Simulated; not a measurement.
# BaO2: lattice vibrations and screening, part 3 of 3

This session takes BaO2 and sets out to find the equilibrium cell, tighten the relaxation for response calculations, compute the phonons at Γ and, if it has a gap, its response to an electric field and read the electric field gradients at the nuclei.

DFT PBE, scalar-relativistic, plane waves, PAW. Earlier steps stand in the parts before.

## (5) Zone-centre modes

Input file input.yaml:

```yaml
crystal:
  lattice:
    - [-1.9176517519, 1.9176517519, 3.4618009907]
    - [1.9176517519, -1.9176517519, 3.4618009907]
    - [1.9176517519, 1.9176517519, -3.4618009907]
  atoms:
    - { symbol: Ba, position: [0.0, 0.0, 0.0] }
    - { symbol: O, position: [0.392282657, 0.392282657, 0.0] }
    - { symbol: O, position: [0.607717343, 0.607717343, 0.0] }
basis:
  ecutwfc: 420
kpoints:
  mp_grid: { grid: [10, 10, 10] }
hamiltonian:
  xc: pbe
scf:
  occupations: { method: fixed }
output:
  eigenvalues: true
phonons:
  method: dfpt
  dielectric: true
  rigid_motions: translations
  raman: true
  eigenvectors: true
```

Run with:

```bash
$ dft run input.yaml --threads 1 --pin off --max-ram 2560MiB --backend cpu --events-out ev --progress --plain --runs-dir out
```

Standard output:

```text
Warning: RAYON_NUM_THREADS=1 ignored (pool sized by the plan → 1); use --threads N
Engine: dft, aarch64-unknown-linux-gnu
Pseudopotentials: kind: paw
Pseudopotential: Ba, paw, valence charge 10, recommended cutoff 420 eV (normal), Ba.paw
Pseudopotential: O, paw, valence charge 6, recommended cutoff 420 eV (normal), O.paw
Functional definition: PBE
  parameter kappa = 0.804
  parameter beta = 0.06672455060314922
  exchange = pbe_x(kappa = kappa, mu = beta*pi^2/3)
  correlation = pbe_c(beta = beta)
Crystal: 3 atoms, lattice volume = 50.922 Å³
Basis set: ecut = 420 eV, 1007 PW (Γ), exchange–correlation on 60×60×60 points (8 copies of the dense FFT grid, shifted against one another)
Bands: 15, of which v1, the nominal top of the filled ones, is band 11 counted from 1 (10 counted from 0)
Symmetry: 16 space group operations
k-points: 282 of 1000 (irreducible under 2 space group operations, time reversal used)
Non-local potential: Ba, projectors of the file, l = 0: 3, l = 1: 2, l = 2: 2, l = 3: 2
Non-local potential: O, projectors of the file, l = 0: 2, l = 1: 2, l = 2: 1
PAW form: soft (Blöchl's): semilocal exchange-correlation on the pseudo side does not see the compensation charge
PAW one-centre angular grid: Ba, 194 points (default); XC on 64 Gauss nodes
PAW one-centre angular grid: O, 110 points (default); XC on 64 Gauss nodes
Initial density: superposition of atomic densities (neutral atoms: chi_scale 0, normalization atom), corrected by the library's trained network
Initial wavefunctions: pseudopotential atomic-orbital guess
Functional: x = pbe(κ = 0.804, μ = 0.2195149727645171), c = pbe(β = 0.06672455060314922)
SCF iter   1: F=—  HF=-7085.121408 eV  |F-HF|=—  |Δ(HF+E_count)|=         —  Δρ=2.68e-3  dr2=2.08e-3  ethr=1.77e-3  ⟨swp⟩=4.3  Hψ=22459  notcnv=0  defer=467
preconditioner: auto → none  [insulator: Δε(μ)=2.296 eV  Ē_g=13.824 eV  n_scr=14 (ndim 8)  ℏωp=23.3 eV  f_vac=0.010  ε∞_Penn≈3.8]
SCF iter   2: F=—  HF=-7085.122424 eV  |F-HF|=—  |Δ(HF+E_count)|=   1.02e-3  Δρ=1.50e-3  dr2=7.26e-4  ethr=9.44e-6  ⟨swp⟩=3.3  Hψ=9692  notcnv=0  defer=564
SCF iter   3: F=—  HF=-7085.122968 eV  |F-HF|=—  |Δ(HF+E_count)|=   5.45e-4  Δρ=1.30e-3  dr2=7.45e-4  ethr=3.30e-6  ⟨swp⟩=3.0  Hψ=8060  notcnv=0  defer=564
SCF iter   4: F=—  HF=-7085.122822 eV  |F-HF|=—  |Δ(HF+E_count)|=   1.46e-4  Δρ=2.93e-4  dr2=2.80e-5  ethr=3.30e-6  ⟨swp⟩=2.4  Hψ=6319  notcnv=0  defer=560
SCF iter   5: F=—  HF=-7085.122833 eV  |F-HF|=—  |Δ(HF+E_count)|=   1.04e-5  Δρ=6.88e-5  dr2=2.77e-6  ethr=1.27e-7  ⟨swp⟩=2.1  Hψ=6934  notcnv=0  defer=508
SCF iter   6: F=—  HF=-7085.122831 eV  |F-HF|=—  |Δ(HF+E_count)|=   1.26e-6  Δρ=1.57e-5  dr2=1.62e-7  ethr=1.26e-8  ⟨swp⟩=2.0  Hψ=5558  notcnv=0  defer=317
SCF iter   7: F=—  HF=-7085.122831 eV  |F-HF|=—  |Δ(HF+E_count)|=   2.12e-7  Δρ=4.89e-6  dr2=1.56e-8  ethr=7.36e-10  ⟨swp⟩=2.0  Hψ=5547  notcnv=0  defer=229
SCF iter   8: F=—  HF=-7085.122831 eV  |F-HF|=—  |Δ(HF+E_count)|=   2.15e-9  Δρ=4.47e-7  dr2=1.10e-10  ethr=7.07e-11  ⟨swp⟩=2.1  Hψ=5848  notcnv=0  defer=229
SCF iter   9: F=-7085.122831 eV  HF=-7085.122831 eV  |F-HF|=4.55e-12  |Δ(HF+E_count)|=  2.73e-12  Δρ=1.14e-7  dr2=7.93e-12  ethr=1.00e-12  ⟨swp⟩=8.7  Hψ=31072  notcnv=0
SCF 1 converged in 9 iterations: F = -7085.122831 eV  dr2 = 7.93e-12
NSCF: frozen V_eff on 3 k-points
DFPT response loops at Γ: preconditioner auto → none (the input reference at scf.mixing.eps_inf says where Resta's filter doesn't serve); β = 0.50; Broyden in place of MSR1
── the response to a field inside a basis, on 10×10×10 k-points: an SCF that follows is theirs, and a resumed run solves both again ──
Bands: 12, of which v1, the nominal top of the filled ones, is band 11 counted from 1 (10 counted from 0)
k-points: 99 of 1000
Initial density: handed on by an earlier stage of this run
Initial wavefunctions: pseudopotential atomic-orbital guess (no wavefunctions were taken with the density)
Eigensolver: Dense (99 Hₖ)
SCF iter   1: F=—  HF=-7085.126067 eV  |F-HF|=—  |Δ(HF+E_count)|=         —  Δρ=4.99e-4  dr2=2.13e-5  ethr=1.00e-1
preconditioner: auto → none  [insulator: Δε(μ)=2.345 eV  Ē_g=12.116 eV  n_scr=14 (ndim 8)  ℏωp=23.3 eV  f_vac=0.005  ε∞_Penn≈4.7]
SCF iter   2: F=—  HF=-7085.126076 eV  |F-HF|=—  |Δ(HF+E_count)|=   8.77e-6  Δρ=2.26e-4  dr2=8.78e-6  ethr=9.67e-8
SCF iter   3: F=—  HF=-7085.126079 eV  |F-HF|=—  |Δ(HF+E_count)|=   3.13e-6  Δρ=1.19e-4  dr2=2.31e-6  ethr=3.99e-8
SCF iter   4: F=—  HF=-7085.126080 eV  |F-HF|=—  |Δ(HF+E_count)|=   4.20e-7  Δρ=1.13e-5  dr2=2.05e-8  ethr=1.05e-8
SCF iter   5: F=—  HF=-7085.126080 eV  |F-HF|=—  |Δ(HF+E_count)|=   1.61e-8  Δρ=1.90e-6  dr2=7.07e-10  ethr=9.33e-11
SCF iter   6: F=-7085.126080 eV  HF=-7085.126080 eV  |F-HF|=3.64e-12  |Δ(HF+E_count)|=  4.71e-10  Δρ=1.78e-7  dr2=1.21e-11  ethr=3.21e-12
SCF 1 converged in 6 iterations: F = -7085.126080 eV  dr2 = 1.21e-11
DFPT response loops at Γ: mixed as the last ones told, above
DFPT response loops at Γ: mixed as the last ones told, above
DFPT response loops at Γ: mixed as the last ones told, above
SCF converged after 9 iterations
Free energy (F): -7085.122831 eV
Harris-Foulkes:  -7085.122831 eV  (|F-HF|=4.55e-12)
Internal energy: -7085.122831 eV  (E = F + TS)
E sigma→0 (E₀):  -7085.122831 eV
Fermi energy:    8.334284 eV
--- Per-component energies (eV) ---
  E_band       = -35.766954
  E_kinetic    = 517.575414
  E_local      = -982.165659  (includes V_loc(G=0)·N_el)
  E_nonlocal   = 153.297877
  E_hartree    = 353.162486
  E_xc         = -316.749418
  E_vxc        = -325.312559  (∫ρ·V_xc dr)
  E_paw        = -5540.558026  (= ΣΔE_a)
  E_vpaw       = -105.491864  (= ΣTr[D̂ρ^β])
  E_aug_tail   = 0.004779  (compensation charges beyond the density's cutoff)
  E_ewald      = -1269.690283
  E_smearing   = -0.000000  (= −TS)
  E_closure    = 0.000000  (closes the sum)
  Σ components = -7085.122831   (vs F -7085.122831, Δ=0.00e0)
--- Band table (eV; the first three rows and the last of 282) ---
  k-point 0: bands = ["-17.9205", "-12.1802", "-5.9987", "-2.7085", "-2.6719", "-2.6719", "2.2035", "4.8846", "4.8846", "7.2822", "7.2822", "11.7079", "12.9600", "13.3100", "15.2673"]
  k-point 1: bands = ["-17.8844", "-12.2326", "-6.0234", "-2.7610", "-2.7096", "-2.6020", "2.2501", "4.4791", "4.9009", "7.1666", "7.4692", "12.1270", "13.2785", "13.4672", "15.2599"]
  k-point 2: bands = ["-17.7932", "-12.3381", "-6.0983", "-2.9853", "-2.6815", "-2.6178", "2.3783", "3.9563", "4.9641", "6.8816", "7.8750", "13.1941", "13.2780", "14.2909", "14.8699"]
  k-point 281: bands = ["-17.7701", "-12.2677", "-7.0321", "-2.8924", "-2.8924", "-2.0849", "3.1270", "4.8775", "4.8775", "8.3343", "8.3343", "10.6460", "12.4741", "14.1552", "16.2468"]
--- Phonons (Γ-DFPT): 4 representative perturbations + reference, on 282 of 1000 k-points (Σ response iterations 14) ---
  k mesh reduced under 2 symmetry operations, with k and −k counted as one. Each operation leaves every solved perturbation unchanged. A smaller set is not considered because the run solves the response to a homogeneous field
  ASR residual: 1.045e-4 → 0.000e0 eV/Å²; symmetrization residual: 5.474e-7 eV/Å²
  ASR residual per site (eV/Å²): 1.02e-5 1.05e-4 1.05e-4
  Γ frequencies (cm⁻¹): 0.00 0.00 0.00 132.25 132.25 141.55 142.26 142.26 875.72
  ε∞ (high-frequency dielectric tensor):
        3.467202    -0.000000    -0.000000
        0.000000     3.467202     0.000000
       -0.000000     0.000000     3.654011
  ε⁰ (static dielectric tensor: ions relaxed, cell fixed):
       19.232547    -0.000000     0.000000
       -0.000000    19.232547    -0.000000
        0.000000    -0.000000    18.054563
  ε⁰ − ε∞ (ionic part):
       15.765345    -0.000000     0.000000
       -0.000000    15.765345    -0.000000
        0.000000    -0.000000    14.400552
  softest optical mode at Γ: 132.25 cm⁻¹; the repairs (sum rule, projections) moved no ω² at Γ by more than (1.36 cm⁻¹)²
  Born effective charges Z* (e; rows j = field, columns β = displacement):
    site 0:
         2.92725    0.00000   -0.00000
         0.00000    2.92725    0.00000
        -0.00000    0.00000    2.78375
    site 1:
        -1.46362   -0.00000    0.00000
         0.00000   -1.46362    0.00000
        -0.00000    0.00000   -1.39187
    site 2:
        -1.46362   -0.00000    0.00000
        -0.00000   -1.46362   -0.00000
         0.00000    0.00000   -1.39187
  Z* charge neutrality: 2.075e-5 e pre-enforcement
  k-mesh period / interband length: 44.0 Å / 1.26 Å = 34.80 at k = (0.0000, -0.5000, 0.0000), direct gap 3.426 eV — 14 or more, which is no proof of convergence
  Raman tensors (in the event stream and the table raman_tensors.tsv): an entry may err by 2.0e-2 Å², one of the second-order susceptibility by 1.4e-19 pm/V (basis, points and sum rule); their sum over the sites missed zero by 8.882e-16 Å² ahead of its enforcement
  optical modes at Γ without the LO–TO term, one row a degenerate level:
      ω (cm⁻¹)  modes    IR ((D/Å)²/amu)  static Raman (Å⁴/amu)  depolarisation
        132.25      2             0.0000                 0.1446           0.750
        141.55      1             6.8891                 0.0000               —
        142.26      2            15.2354                 0.0000               —
        875.72      1             0.0000               113.0527           0.721
  optical modes at Γ + LO–TO along q̂ = [1.0000, 0.0000, 0.0000]:
      ω (cm⁻¹)  modes    IR ((D/Å)²/amu)  static Raman (Å⁴/amu)  depolarisation
        132.25      2             0.0000                 0.1446           0.750
        141.55      1             6.8891                 0.0000               —
        142.26      1             7.6177                 0.0000               —
        335.06      1             7.6177                 0.0000               —
        875.72      1             0.0000               113.0527           0.721
  optical modes at Γ + LO–TO along q̂ = [0.0000, 1.0000, 0.0000]:
      ω (cm⁻¹)  modes    IR ((D/Å)²/amu)  static Raman (Å⁴/amu)  depolarisation
        132.25      2             0.0000                 0.1446           0.750
        141.55      1             6.8891                 0.0000               —
        142.26      1             7.6177                 0.0000               —
        335.06      1             7.6177                 0.0000               —
        875.72      1             0.0000               113.0527           0.721
  optical modes at Γ + LO–TO along q̂ = [0.0000, 0.0000, 1.0000]:
      ω (cm⁻¹)  modes    IR ((D/Å)²/amu)  static Raman (Å⁴/amu)  depolarisation
        132.25      2             0.0000                 0.1446           0.750
        142.26      2            15.2354                 0.0000               —
        314.65      1             6.8891                 0.0000               —
        875.72      1             0.0000               113.0527           0.721
```

Run time: 11 min. Hardware: 1 thread of Arm Neoverse V1, shared host; peak memory 1.3 GiB.

The optical modes at Γ, the three translations left out and without the macroscopic field of LO modes (i: imaginary):

```csv
cm⁻¹,THz,modes,IR intensity ((D/Å)²/amu),Raman activity (Å⁴/amu)
132,3.96,2,0.00,0.1
142,4.24,1,6.89,0.0
142,4.26,2,15.24,0.0
876,26.25,1,0.00,113.1
```

Displacements in the lowest optical mode (132 cm⁻¹), eigenvector over the root of the mass, scaled so that the longest move is 1. It is one member of a degenerate level, so its direction within the level is arbitrary.

```csv
atom,x,y,z
Ba1,0.00,0.00,0.00
O2,-0.02,-1.00,0.00
O3,0.02,1.00,0.00
```

Displacements in the highest mode (876 cm⁻¹), eigenvector over the root of the mass, scaled so that the longest move is 1.

```csv
atom,x,y,z
Ba1,0.00,0.00,0.00
O2,0.00,0.00,-1.00
O3,0.00,0.00,1.00
```

Diagonal Born charges in e, distinct sites:

```csv
atom,Z*xx,Z*yy,Z*zz,mean
Ba1,2.93,2.93,2.78,2.88
O2,-1.46,-1.46,-1.39,-1.44
```

Each polar mode adds Δε = (4.92064×10⁷/V)·S/ν² along x (S its oscillator strength in e²/amu, ν in cm⁻¹, V = 50.92 Å³):

```csv
ν (cm⁻¹),S_xx,Δε
142.3,0.3302,15.77
```

The sum is 15.77; with ε∞,xx = 3.47 that makes 19.23, and the run's static tensor has 19.23.

For a wave vector along x the longitudinal modes lie at 335 cm⁻¹. The Lyddane–Sachs–Teller product Π(ν_LO/ν_TO)² = 5.55 matches ε0/ε∞ = 5.55.

## (6) Field gradients

Edit input.yaml of step 5 so:

```diff
@@ -18,8 +18,11 @@
 output:
+  forces: true
+  stress: true
   eigenvalues: true
-phonons:
-  method: dfpt
-  dielectric: true
-  rigid_motions: translations
-  raman: true
-  eigenvectors: true
+  efg: {}
+checkpoint:
+  read: start.run
+  write: ck
+  compress: false
+  write_wavefunctions: false
+  write_every: 100000
```

Run with:

```bash
$ dft run input.yaml --threads 1 --pin off --max-ram 2560MiB --backend cpu --events-out ev --progress --plain --runs-dir out
```

Standard output:

```text
Warning: RAYON_NUM_THREADS=1 ignored (pool sized by the plan → 1); use --threads N
Ba: output.efg is read without spin–orbit coupling, which moves field gradients at and beside such atoms by some per cent and up to a factor of two; PAW files take it under magnetization.noncollinear and magnetization.spin_orbit
[... 9 set-up lines as earlier in the session ...]
Crystal: 3 atoms, lattice volume = 50.922 Å³
Basis set: ecut = 420 eV, 1007 PW (Γ), exchange–correlation on 60×60×60 points (8 copies of the dense FFT grid, shifted against one another)
Bands: 15, of which v1, the nominal top of the filled ones, is band 11 counted from 1 (10 counted from 0)
[... 2 set-up lines as earlier in the session ...]
k-points: 102 of 1000
[... 5 set-up lines as earlier in the session ...]
Initial density: read from a saved state, or passed on in memory by an earlier SCF of this step, an earlier step, the calling program or the single point that the run made first
[... 2 set-up lines as earlier in the session ...]
iter 1 solved again at ethr=1.45e-6 eV; its pass at ethr=3.10e-3 eV (dr2=3.20e-4 eV) is discarded
SCF iter   1: F=—  HF=-7085.122833 eV  |F-HF|=—  |Δ(HF+E_count)|=         —  Δρ=2.08e-6  dr2=1.95e-9  ethr=1.45e-6  ⟨swp⟩=2.5  Hψ=11807  notcnv=0  defer=203
eigensolver tolerance schedule: the retry pair's looser diagonalisation over-reported the residual by 163777.76 of it (diagonalisation noise at an unbounded share of the residual, at the tolerance the schedule requests for it); recorded, not acted on — ethr = c·dr2/N_el stays at c = 1.0e-1
preconditioner: auto → none  [insulator: Δε(μ)=2.312 eV  Ē_g=13.826 eV  n_scr=14 (ndim 8)  ℏωp=23.3 eV  f_vac=0.005  ε∞_Penn≈3.8]
SCF iter   2: F=—  HF=-7085.122831 eV  |F-HF|=—  |Δ(HF+E_count)|=   1.07e-6  Δρ=3.26e-6  dr2=4.87e-9  ethr=8.88e-12  ⟨swp⟩=9.1  Hψ=11252  notcnv=0
SCF iter   3: F=-7085.122831 eV  HF=-7085.122831 eV  |F-HF|=5.84e-10  |Δ(HF+E_count)|=   1.15e-9  Δρ=1.22e-6  dr2=6.66e-10  ethr=8.88e-12  ⟨swp⟩=1.5  Hψ=4046  notcnv=0
SCF 1 converged in 3 iterations: F = -7085.122831 eV  dr2 = 6.66e-10
SCF converged after 3 iterations
Free energy (F): -7085.122831 eV
Harris-Foulkes:  -7085.122831 eV  (|F-HF|=5.84e-10)
Internal energy: -7085.122831 eV  (E = F + TS)
E sigma→0 (E₀):  -7085.122831 eV
Fermi energy:    8.334304 eV
--- Per-component energies (eV) ---
  E_band       = -35.766716
  E_kinetic    = 517.575202
  E_local      = -982.164906  (includes V_loc(G=0)·N_el)
  E_nonlocal   = 153.297749
  E_hartree    = 353.161967
  E_xc         = -316.749391
  E_vxc        = -325.312525  (∫ρ·V_xc dr)
  E_paw        = -5540.557948  (= ΣΔE_a)
  E_vpaw       = -105.491792  (= ΣTr[D̂ρ^β])
  E_aug_tail   = 0.004779  (compensation charges beyond the density's cutoff)
  E_ewald      = -1269.690283
  E_smearing   = -0.000000  (= −TS)
  E_closure    = -0.000000  (closes the sum)
  Σ components = -7085.122831   (vs F -7085.122831, Δ=0.00e0)
--- Forces (eV/Å), atoms counted from 1 ---
  atom   1  Ba    -0.00000000    -0.00000000    -0.00000000
  atom   2  O      0.00000000     0.00000000    -0.00029466
  atom   3  O      0.00000000     0.00000000     0.00029466
  max |Σ_I F_I| component: 2.17e-18 eV/Å
--- Stress (GPa, compression-positive) ---
        0.002562      -0.000000      -0.000000
       -0.000000       0.002562       0.000000
       -0.000000      -0.000000      -0.003696
  P = ⅓ Tr σ = 0.0005 GPa (0.005 kbar)
--- PAW observables at the nuclei: V_zz in 10²¹ V/m², potentials from the cell's mean, atoms counted from 1 ---
  atom   1  Ba V_zz =    -0.543801   η = 0.0000   by run symmetry: allowed
            electrostatic potential = -9624.564971 V   contact ρ = none
  atom   2  O  V_zz =   +28.489887   η = 0.0000   by run symmetry: allowed
            electrostatic potential = -624.565872 V   contact ρ = none
  atom   3  O  V_zz =   +28.489887   η = 0.0000   by run symmetry: allowed
            electrostatic potential = -624.565872 V   contact ρ = none
--- Band table (eV; the first three rows and the last of 102) ---
  k-point 0: bands = ["-17.9205", "-12.1802", "-5.9987", "-2.7085", "-2.6719", "-2.6719", "2.2035", "4.8846", "4.8846", "7.2822", "7.2822", "11.7079", "12.9600", "13.3101", "15.2673"]
  k-point 1: bands = ["-17.8844", "-12.2326", "-6.0234", "-2.7610", "-2.7096", "-2.6020", "2.2501", "4.4791", "4.9009", "7.1666", "7.4692", "12.1270", "13.2785", "13.4672", "15.2599"]
  k-point 2: bands = ["-17.7933", "-12.3381", "-6.0982", "-2.9853", "-2.6815", "-2.6178", "2.3784", "3.9563", "4.9641", "6.8816", "7.8750", "13.1941", "13.2780", "14.2909", "14.8699"]
  k-point 101: bands = ["-17.7701", "-12.2676", "-7.0321", "-2.8924", "-2.8924", "-2.0849", "3.1270", "4.8775", "4.8775", "8.3343", "8.3343", "10.6460", "12.4741", "14.1552", "16.2468"]
```

Run time: 5.2 s. Hardware: 1 thread of Arm Neoverse V1, shared host; peak memory 0.41 GiB.

Field gradients at the distinct sites:

```csv
atom,V_zz (10²¹ V/m²),η
Ba1,-0.544,0.00
O2,28.49,0.00
```

## (7) Results

The summary covers parts 1 to 3. Changes of volume or cell count from the first structure of part 1.

| quantity | value |
| --- | --- |
| relaxed cell (conventional) | a = 3.835 Å, b = 3.835 Å, c = 6.924 Å, α = 90.00°, β = 90.00°, γ = 90.00° |
| space group (0.01 Å) | I4/mmm (No. 139) |
| volume | 16.97 Å³/atom |
| formation energy (elements from runs with the same settings, not shown) | -1.88 eV/atom |
| optical modes at Γ (without the LO field) | 132 to 876 cm⁻¹ |
| ε∞, principal values | 3.47, 3.47, 3.65 |
| ε0 with the ions free | 18.1, 19.2, 19.2 |
| mean Born charges | Ba +2.88, O -1.44 e |
| LO modes for q along x | 335 cm⁻¹ |
| largest V_zz, in size | 28.49 ×10²¹ V/m² at O |

Relaxation raised the volume by 4.0 %. PBE usually gives cells somewhat too large. A measured lattice constant a of BaO2 is 3.8154 Å (298.15 K; a printed reference work, data compilation); the calculated 3.835 Å misses it by +0.5 %. Measured lattice constant c of BaO2: 6.8513 Å (298.15 K; a printed reference work, data compilation). This calculation gives 6.924 Å (+1.1 %). That is the cell relaxed with PBE, without thermal expansion or zero-point motion. All optical modes at Γ are real, so no distortion that keeps the cell lowers the energy to second order; that says nothing of other wave vectors. Of the static screening, 81 % comes from the ions' motion. The largest field gradient is at O2 (28.49 ×10²¹ V/m²); where the nucleus has a quadrupole moment, the product sets the coupling seen in NMR or NQR. η is zero at all sites: each lies on an axis of threefold or higher symmetry, or has no gradient. Spin-orbit coupling is left out, which matters for gradients at heavy nuclei.
